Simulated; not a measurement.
# CdO (Monteponite) (Fm-3m) in the unnamed code: notebook

Runs on CdO (Monteponite). Level: HSE06. Tasks: band structure, single point, equation of state.

Program: the unnamed code. These are calculated values, not measurements. Logs are shortened: lines on timing, memory, paths and dates and some standing lists are left out, and cuts for length are marked.

**1. Starting point**

The structure is cubic, space group Fm-3m (No. 225). The conventional cell has a = 4.699 Å, b = 4.699 Å, c = 4.699 Å, α = 90.00°, β = 90.00°, γ = 90.00°. Cd (site symmetry m-3m) has 6 O at 2.35 Å as nearest neighbours. O (site symmetry m-3m) has 6 Cd at 2.35 Å as nearest neighbours.

**2. Band structure, HSE06**

File input:

```
crystal:
  lattice:
    - [0.0, 2.3495, 2.3495]
    - [2.3495, 0.0, 2.3495]
    - [2.3495, 2.3495, 0.0]
  atoms:
    - { symbol: Cd, position: [0.0, 0.0, 0.0] }
    - { symbol: O, position: [0.5, 0.5, 0.5] }
hamiltonian:
  xc: hse06
  pseudopotentials: { kind: paw }
kpoints:
  mp_grid: { grid: [6, 6, 6] }
  band_path:
    path:
      - [[0.0, 0.0, 0.0], [0.5, 0.0, 0.5], [0.5, 0.25, 0.75], [0.375, 0.375, 0.75], [0.0, 0.0, 0.0], [0.5, 0.5, 0.5], [0.625, 0.25, 0.625], [0.5, 0.25, 0.75], [0.5, 0.5, 0.5], [0.375, 0.375, 0.75]]
      - [[0.625, 0.25, 0.625], [0.5, 0.0, 0.5]]
    npoints: 4
scf:
  occupations: { method: fermi_dirac, width: 0.05 }
  n_extra_bands: 6
output:
  forces: true
  stress: true
  eigenvalues: true
  fatbands: false
```

Potentials or basis: unnamed-code PAW.

Standard output:

```text
Warning: output.stress: scf.convergence.dr2_threshold = 1e-7 eV (the SCF's general default) is looser than the 2e-10 eV advised for a printed stress (1e-10 eV for each atom of the cell: 2). What an SCF threshold leaves in a stress goes as its square root, and in the free energy as the threshold itself, and one threshold admits the most on a small cell: of the crystals measured, under no hybrid functional and no lock of the moments, on runs that ended without the residual-converged pass, on stresses that held no estimate of that error, the worst erred by over 100 MPa in a component at 1e-7 eV an atom and by under 5 at 1e-10. Set scf.convergence.dr2_threshold to 2e-10 eV or tighter. The threshold is an SCF's pass mark: one that does not reach it within its budget of iterations ends unconverged, or closes short of it on a stop that the run arms, and scf.convergence.dr2_threshold's page says what that costs each kind of run
Warning: output.stress: scf.exx.energy_threshold = 1e-6 eV is looser than the 2e-8 eV advised for a stress under a hybrid functional (1e-8 eV for each atom of the cell: 2). Every SCF of the exchange loop can meet its threshold on dr2 while the loop round them stops early: no threshold on dr2 bounds what that leaves in the stress. Set scf.exx.energy_threshold to 2e-8 eV or tighter. The threshold is the loop's pass mark: a loop that does not reach it within its budget of cycles ends unconverged, and scf.exx.energy_threshold's page has the law
scf.n_extra_bands = 6 over 13 filled bands (N_el = 26.0): the run solves 19 bands
GPUs: using 1 of 1 available (devices: 1).
Engine: dft, x86_64-unknown-linux-gnu
Pseudopotentials: kind: paw
Pseudopotential: Cd, paw, valence charge 20, recommended cutoff 420 eV (normal), Cd.paw
Pseudopotential: O, paw, valence charge 6, recommended cutoff 420 eV (normal), O.paw
Functional definition: HSE06
  parameter a = 0.25
  parameter omega = 0.11/bohr
  exchange = pbe_x - a*pbe_x_sr(omega) + a*exact_x_sr(omega)
  correlation = pbe_c
device memory: the entry about to start is reckoned to put 0.5 GiB on a device that reports 67.1 GiB free (of which the cap on the GPU budget leaves the run 18.0 GiB)
GPU FFT provider: cuFFT
GPU libraries: cuBLAS 13.8.2, cuFFT 12.4.0, cuSOLVER 12.3.4
Crystal: 2 atoms, lattice volume = 25.939 Å³
Basis set: ecut = 420 eV, 531 PW (Γ), exchange–correlation on 48×48×48 points (8 copies of the dense FFT grid, shifted against one another)
Bands: 19, of which v1, the nominal top of the filled ones, is band 13 counted from 1 (12 counted from 0)
Symmetry: 48 space group operations
Space group: Fm-3m (ITA 225), of the structure as read, at distance tolerance 3.0e-5 Å
k-points: 16 of 216
Non-local potential: Cd, projectors of the file, l = 0: 3, l = 1: 2, l = 2: 2, l = 3: 1
Non-local potential: O, projectors of the file, l = 0: 2, l = 1: 2, l = 2: 1
PAW form: soft (Blöchl's): semilocal exchange-correlation on the pseudo side does not see the compensation charge
PAW frozen core: Cd, regenerated for the run's functional, and the local potential with it (the file was generated under x = pbe(κ = 0.804, μ = 0.2195149727645171), c = pbe(β = 0.06672455060314922))
PAW frozen core: O, regenerated for the run's functional, and the local potential with it (the file was generated under x = pbe(κ = 0.804, μ = 0.2195149727645171), c = pbe(β = 0.06672455060314922))
PAW one-centre angular grid: Cd, 590 points (default); XC on 64 Gauss nodes
PAW one-centre angular grid: O, 110 points (default); XC on 96 Gauss nodes
Initial density: superposition of atomic densities (neutral atoms: chi_scale 0, normalization atom), corrected by the library's trained network
Initial wavefunctions: pseudopotential atomic-orbital guess
GPU buffer pool allocated for 13824 grid points (all kernels)
GPU transforms: local potential and band sums: pruned to the plane-wave sphere, on 24×24×24
Functional: x = pbe(κ = 0.804, μ = 0.2195149727645171), c = pbe(β = 0.06672455060314922), warm-up for x = pbe(κ = 0.804, μ = 0.2195149727645171) + 0.25 (exact − pbe) at short range (hse, ω = 0.20786987370883472 Å⁻¹), c = pbe(β = 0.06672455060314922); HSE06 as pw.x's `hse` composes it (authors' and Libxc's form: `xc: wpbeh`)
SCF iter   1: F=—  HF=-8821.420002 eV  |F-HF|=—  |Δ(HF+E_count)|=         —  Δρ=9.11e-4  dr2=7.06e-5  ethr=1.77e-3  ⟨swp⟩=8.5  Hψ=1372  notcnv=0
preconditioner: auto → none  [insulator: Δε(μ)=1.528 eV  Ē_g=18.596 eV  σ=0.050 eV  W_gap=0.92  n_scr=14 (ndim 8)  ℏωp=30.9 eV  f_vac=0.000  D(μ)=0.18/eV (n_scr^D=0)]
SCF iter   2: F=—  HF=-8821.420138 eV  |F-HF|=—  |Δ(HF+E_count)|=   1.36e-4  Δρ=3.44e-4  dr2=7.81e-6  ethr=2.72e-7  ⟨swp⟩=4.7  Hψ=887  notcnv=0  defer=1
SCF iter   3: F=—  HF=-8821.420169 eV  |F-HF|=—  |Δ(HF+E_count)|=   3.08e-5  Δρ=1.51e-4  dr2=1.33e-6  ethr=3.00e-8  ⟨swp⟩=3.0  Hψ=559  notcnv=0
iter 4 solved again at ethr=2.69e-11 eV; its pass at ethr=5.13e-9 eV (dr2=7.01e-9 eV) is discarded
SCF iter   4: F=—  HF=-8821.420176 eV  |F-HF|=—  |Δ(HF+E_count)|=   7.42e-6  Δρ=8.96e-6  dr2=6.88e-9  ethr=2.69e-11  ⟨swp⟩=2.1  Hψ=1175  notcnv=0
SCF iter   5: F=—  HF=-8821.420176 eV  |F-HF|=—  |Δ(HF+E_count)|=   3.58e-9  Δρ=2.81e-6  dr2=1.13e-9  ethr=2.65e-11  ⟨swp⟩=3.0  Hψ=706  notcnv=0
SCF iter   6: F=-8821.420176 eV  HF=-8821.420176 eV  |F-HF|=4.00e-11  |Δ(HF+E_count)|=  3.77e-10  Δρ=6.00e-7  dr2=4.90e-11  ethr=4.36e-12  ⟨swp⟩=3.0  Hψ=577  notcnv=0
SCF 1 converged in 6 iterations: F = -8821.420176 eV  dr2 = 4.90e-11
device memory: the entry about to start is reckoned to put 1.1 GiB on a device that reports 68.5 GiB free (of which the cap on the GPU budget leaves the run 18.0 GiB)
GPU FFT provider: cuFFT
GPU libraries: cuBLAS 13.8.2, cuFFT 12.4.0, cuSOLVER 12.3.4
Initial density: handed on by an earlier stage of this run
Initial wavefunctions: those handed on with the density
GPU buffer pool allocated for 13824 grid points (all kernels)
GPU transforms: local potential and band sums: pruned to the plane-wave sphere, on 24×24×24
Functional: x = pbe(κ = 0.804, μ = 0.2195149727645171) + 0.25 (exact − pbe) at short range (hse, ω = 0.20786987370883472 Å⁻¹), c = pbe(β = 0.06672455060314922); HSE06 as pw.x's `hse` composes it (authors' and Libxc's form: `xc: wpbeh`)
Exchange kernel: α = 0.2500, screened, ω = 0.2079 Å⁻¹, Wigner–Seitz truncation, v(0) = 1043.9405 eV·Å³, q-mesh 6×6×6, nearest image of the exchange supercell L = 19.94 Å, pair-density grid 15×15×15, without the augmentation charges, whose exchange is taken in its separable form by FFT convolution over the k-point mesh (sized by the pseudopotential files, 20×20×20 at the most), smooth part of the exact exchange by density-matrix convolution in up to 1.68 GiB of GPU memory as planned if the GPU has room (build and FFT work areas not counted)
Frozen-core exchange: fock
iter 1 solved again at ethr=1.25e-4 eV; its pass at ethr=1.00e-1 eV (dr2=3.26e-2 eV) is discarded
SCF iter   1: F=—  HF=-8824.872339 eV  |F-HF|=—  |Δ(HF+E_count)|=         —  Δρ=1.18e-2  dr2=3.31e-2  ethr=1.25e-4  ⟨swp⟩=3.5  Hψ=1328  notcnv=0
preconditioner: auto → none  [insulator: Δε(μ)=0.839 eV  Ē_g=21.146 eV  σ=0.050 eV  W_gap=1.00  n_scr=14 (ndim 8)  ℏωp=30.9 eV  f_vac=0.000  D(μ)=0.00/eV (n_scr^D=0)]
SCF iter   2: F=—  HF=-8824.864437 eV  |F-HF|=—  |Δ(HF+E_count)|=   7.90e-3  Δρ=7.17e-3  dr2=6.49e-3  ethr=1.16e-4  ⟨swp⟩=3.0  Hψ=673  notcnv=0
SCF iter   3: F=—  HF=-8824.875262 eV  |F-HF|=—  |Δ(HF+E_count)|=   1.08e-2  Δρ=3.53e-3  dr2=3.21e-3  ethr=1.97e-5  ⟨swp⟩=3.3  Hψ=681  notcnv=0
SCF iter   4: F=—  HF=-8824.874408 eV  |F-HF|=—  |Δ(HF+E_count)|=   8.54e-4  Δρ=8.43e-4  dr2=1.77e-4  ethr=1.19e-5  ⟨swp⟩=2.5  Hψ=526  notcnv=0
SCF iter   5: F=—  HF=-8824.874819 eV  |F-HF|=—  |Δ(HF+E_count)|=   4.11e-4  Δρ=9.93e-4  dr2=2.63e-4  ethr=3.20e-7  ⟨swp⟩=3.1  Hψ=622  notcnv=0
SCF iter   6: F=—  HF=-8824.874756 eV  |F-HF|=—  |Δ(HF+E_count)|=   6.24e-5  Δρ=3.17e-4  dr2=2.64e-5  ethr=3.20e-7  ⟨swp⟩=3.8  Hψ=601  notcnv=0
SCF iter   7: F=-8824.874748 eV  HF=-8824.874749 eV  |F-HF|=4.92e-7  |Δ(HF+E_count)|=   7.60e-6  Δρ=5.47e-5  dr2=8.69e-7  ethr=1.01e-7  ⟨swp⟩=3.1  Hψ=562  notcnv=0
SCF 2 stopped early in 7 iterations: F = -8824.874748 eV  dr2 = 8.69e-7
hybrid outer 1: dexx = +1.330e-2 eV, tail = 3.47e-5 eV
GPU FFT provider: cuFFT
GPU libraries: cuBLAS 13.8.2, cuFFT 12.4.0, cuSOLVER 12.3.4
GPU buffer pool allocated for 13824 grid points (all kernels)
GPU transforms: local potential and band sums: pruned to the plane-wave sphere, on 24×24×24
Exchange kernel: α = 0.2500, screened, ω = 0.2079 Å⁻¹, Wigner–Seitz truncation, v(0) = 1043.9405 eV·Å³, q-mesh 6×6×6, nearest image of the exchange supercell L = 19.94 Å, pair-density grid 15×15×15, without the augmentation charges, whose exchange is taken in its separable form by FFT convolution over the k-point mesh (sized by the pseudopotential files, 20×20×20 at the most), smooth part of the exact exchange by density-matrix convolution in up to 1.68 GiB of GPU memory as planned if the GPU has room (build and FFT work areas not counted)
Frozen-core exchange: fock
SCF iter   1: F=—  HF=-8824.874714 eV  |F-HF|=—  |Δ(HF+E_count)|=         —  Δρ=6.65e-5  dr2=4.12e-7  ethr=6.67e-7  ⟨swp⟩=3.4  Hψ=732  notcnv=0
preconditioner: auto → none  [insulator: Δε(μ)=0.913 eV  Ē_g=21.096 eV  σ=0.050 eV  W_gap=1.00  n_scr=14 (ndim 8)  ℏωp=30.9 eV  f_vac=0.006  D(μ)=0.00/eV (n_scr^D=0)]
SCF iter   2: F=—  HF=-8824.874715 eV  |F-HF|=—  |Δ(HF+E_count)|=   3.31e-7  Δρ=4.46e-5  dr2=2.12e-7  ethr=1.38e-9  ⟨swp⟩=4.1  Hψ=723  notcnv=0
SCF iter   3: F=—  HF=-8824.874715 eV  |F-HF|=—  |Δ(HF+E_count)|=   5.40e-8  Δρ=1.46e-5  dr2=1.24e-8  ethr=7.36e-10  ⟨swp⟩=3.0  Hψ=564  notcnv=0
SCF iter   4: F=-8824.874715 eV  HF=-8824.874715 eV  |F-HF|=6.73e-11  |Δ(HF+E_count)|=   2.08e-9  Δρ=9.27e-7  dr2=1.14e-9  ethr=4.38e-11  ⟨swp⟩=3.4  Hψ=689  notcnv=0
SCF 3 converged in 4 iterations: F = -8824.874715 eV  dr2 = 1.14e-9
  Residual-converged pass: ⟨swp⟩=2.9  Hψ=547  notcnv=0  max |occ|·‖R‖ = 2.4e-6 eV (tolerance 2.4e-6 eV)  dr2=1.13e-9  dr2_onsite=1.74e-11  max |Δocc| = 2.7e-15
hybrid outer 2: dexx = +3.396e-7 eV, tail = 2.42e-8 eV, Δε = 3.06e-3 eV (about 9.52e-5 eV left of the loop's levels)
device memory: the entry about to start is reckoned to put 0.4 GiB on a device that reports 68.8 GiB free (of which the cap on the GPU budget leaves the run 18.0 GiB)
NSCF: frozen V_eff on 42 k-points, pencils in batches of 32, up to order 84
hybrid SCF converged: 2 outer / 11 inner (+6 warm-up), last move |dexx| = 3.40e-7 eV, tail = 2.42e-8 eV
Stability not checked: this state was not tested for a lower state beside it, because the functional holds exact exchange (a hybrid, or Hartree-Fock), whose exchange loop this test does not read (fock_operator; see scf.lower_state_search)
Free energy (F): -8824.874715 eV
Frozen-core exchange: fock
Harris-Foulkes:  -8824.874715 eV  (|F-HF|=6.73e-11)
Internal energy: -8824.874711 eV  (E = F + TS)
E sigma→0 (E₀):  -8824.874713 eV
Entropy (-TS):   -0.000004 eV (-0.002 meV/atom)
Fermi energy:    12.181100 eV
--- Per-component energies (eV) ---
  E_band       = -420.588211
  E_kinetic    = 681.892127
  E_local      = -3039.228855  (includes V_loc(G=0)·N_el)
  E_nonlocal   = 83.654451
  E_hartree    = 1411.224728
  E_xc         = -199.922188
  E_vxc        = -249.994012  (∫ρ·V_xc dr)
  E_exx        = -107.710908  (= α·E_x^exact, valence–valence)
  E_paw        = -4190.557696  (= ΣΔE_a)
  E_vpaw       = -503.942396  (= ΣTr[D̂ρ^β])
  E_aug_tail   = 0.002374  (compensation charges beyond the density's cutoff)
  E_ewald      = -3463.600073
  E_core_change = -0.628665  (= ΣΔE_core)
  E_smearing   = -0.000004  (= −TS)
  E_closure    = -0.000006  (closes the sum)
  Σ components = -8824.874715   (vs F -8824.874715, Δ=0.00e0)
--- Forces (eV/Å), atoms counted from 1 ---
  atom   1  Cd    -0.00000000    -0.00000000     0.00000000
  atom   2  O      0.00000000     0.00000000     0.00000000
  max |Σ_I F_I| component: 1.37e-26 eV/Å
--- Stress (GPa, compression-positive) ---
        0.605489       0.000000      -0.000000
       -0.000000       0.605489       0.000000
        0.000000      -0.000000       0.605489
  P = ⅓ Tr σ = 0.6055 GPa (6.055 kbar)
--- Band table (eV; the first three rows and the last of 16) ---
  k-point 0: bands = ["-93.4372", "-53.1987", "-53.1987", "-53.1987", "-7.2842", "4.1208", "4.1208", "4.1208", "4.3746", "4.3746", "10.2762", "10.2762", "10.2762", "12.5751", "27.7380", "30.4406", "30.4406", "30.4406", "32.1304"]
  k-point 1: bands = ["-93.4369", "-53.2034", "-53.1994", "-53.1994", "-7.0937", "4.0049", "4.0628", "4.0628", "4.3109", "4.3109", "8.8229", "10.6397", "10.6397", "14.4699", "25.3761", "28.7380", "28.7380", "29.7767", "32.4211"]
  k-point 2: bands = ["-93.4362", "-53.2129", "-53.2008", "-53.2008", "-6.6840", "3.5739", "3.6619", "3.6619", "4.5400", "4.5400", "7.7383", "11.3275", "11.3275", "16.7054", "22.1741", "26.3218", "26.3218", "30.4692", "33.9219"]
  k-point 15: bands = ["-93.4355", "-53.2136", "-53.2086", "-53.2061", "-6.5444", "3.8160", "4.0769", "4.3209", "4.8187", "5.0078", "7.8879", "8.8900", "9.6295", "18.8060", "22.1218", "22.8911", "25.1335", "29.9296", "34.3146"]
```

Run time: 57 s. Hardware: 1 × NVIDIA H100 80GB HBM3 with 2 threads of AMD EPYC 7R13 (Zen 3), shared host; peak memory 1.9 GiB.

Results:

| Quantity | Value |
| --- | --- |
| Free energy | -8824.8747 eV |
| Pressure | 0.6 GPa |
| Band gap on the k mesh | 0.91 eV, indirect (least direct gap 2.30 eV) |
| Band gap along the path | 0.91 eV, indirect (least direct gap 2.30 eV) |

Levels at the corners of the path, in eV from the valence-band top:
| point | band 11 | band 12 | band 13 | band 14 | band 15 | band 16 |
| --- | --- | --- | --- | --- | --- | --- |
| Γ | -1.39 | -1.39 | -1.39 | 0.91 | 16.08 | 18.78 |
| X | -4.58 | -2.45 | -2.45 | 5.64 | 10.41 | 12.71 |
| W | -3.21 | -3.21 | -1.93 | 7.88 | 10.69 | 10.69 |
| K | -3.64 | -3.04 | -1.36 | 7.25 | 10.31 | 10.44 |
| Γ | -1.39 | -1.39 | -1.39 | 0.91 | 16.08 | 18.78 |
| L | -4.11 | 0.00 | 0.00 | 5.88 | 9.35 | 13.68 |
| U | -3.64 | -3.04 | -1.36 | 7.25 | 10.31 | 10.44 |
| W | -3.21 | -3.21 | -1.93 | 7.88 | 10.69 | 10.69 |
| L | -4.11 | 0.00 | 0.00 | 5.88 | 9.35 | 13.68 |
| K | -3.64 | -3.04 | -1.36 | 7.25 | 10.31 | 10.44 |
| U | -3.64 | -3.04 | -1.36 | 7.25 | 10.31 | 10.44 |
| X | -4.58 | -2.45 | -2.45 | 5.64 | 10.41 | 12.71 |

Caveat: the pressure holds a Pulay correction of +0.5 GPa for the finite cutoff; the PAW data sets come from PBE, with cores solved anew for the run's functional, which leaves a small shift of forces and pressure; the thresholds are loose for stress.

(Continued in part 2 of 2.)
